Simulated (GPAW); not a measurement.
A run of GPAW 26.7.0 is set up as follows.

File run.py:

```python
from ase import Atoms
from ase.calculators.mixing import SumCalculator
from ase.filters import FrechetCellFilter
from ase.io import write
from ase.optimize import BFGS
from dftd3.ase import DFTD3
from gpaw import GPAW, PW, setup_paths

setup_paths.insert(0, '.')

atoms = Atoms(['Tl', 'I'],
              cell=[[4.198, 0.0, 0.0],
                    [0.0, 4.198, 0.0],
                    [0.0, 0.0, 4.198]],
              scaled_positions=[[0.0, 0.0, 0.0],
                                [0.5, 0.5, 0.5]],
              pbc=True)

calc = GPAW(mode=PW(600),
            xc='PBEsol',
            kpts={'size': (6, 6, 6), 'gamma': True},
            occupations={'name': 'fermi-dirac', 'width': 0.05},
            nbands=19,
            convergence={'density': 1e-05, 'forces': 0.0001},
            maxiter=150,
            txt='gpaw.txt')
atoms.calc = SumCalculator([calc, DFTD3(method='pbesol', damping='d3bj')])
opt = BFGS(FrechetCellFilter(atoms), trajectory='relax.traj', logfile='-')
done = opt.run(fmax=0.02, steps=60)
calc.write('gs.gpw')
write('result.traj', atoms)
print('Converged:', done)
print('Cell:', atoms.cell.cellpar().round(4))
print('Volume:', round(atoms.get_volume(), 4))
print(atoms.get_scaled_positions().round(5))
```

Potentials or basis: PAW data sets generated in the run's folder for this functional, pw.

Launch:

```console
$ gpaw-setup -f PBEsol I Tl
$ OMP_NUM_THREADS=1 python run.py
```

Task: What does it give for the band gap on the k mesh?

Result: 0.99 eV, indirect (least direct gap 1.55 eV).

Task: Predict the space group after relaxing (to 0.05 Å).

Result: Pm-3m (No. 221).

Final structure:
```
CELL_PARAMETERS angstrom
4.04695 0.00000 0.00000
0.00000 4.04695 0.00000
0.00000 0.00000 4.04695
ATOMIC_POSITIONS crystal
Tl 0.00000 0.00000 0.00000
I 0.50000 0.50000 0.50000
```

Caveat: the real-space grid changes only in steps as the cell moves; spin-orbit coupling is left out, which as a rule narrows the gap of such compounds by several tenths of an eV. A k mesh can miss the band edges.

Time and hardware: the PBEsol+D3(BJ) cell relaxation behind this (2 atoms in its input) took 76 s of wall time on one thread of Arm Neoverse V1. The host was shared with other jobs, which can slow a run.
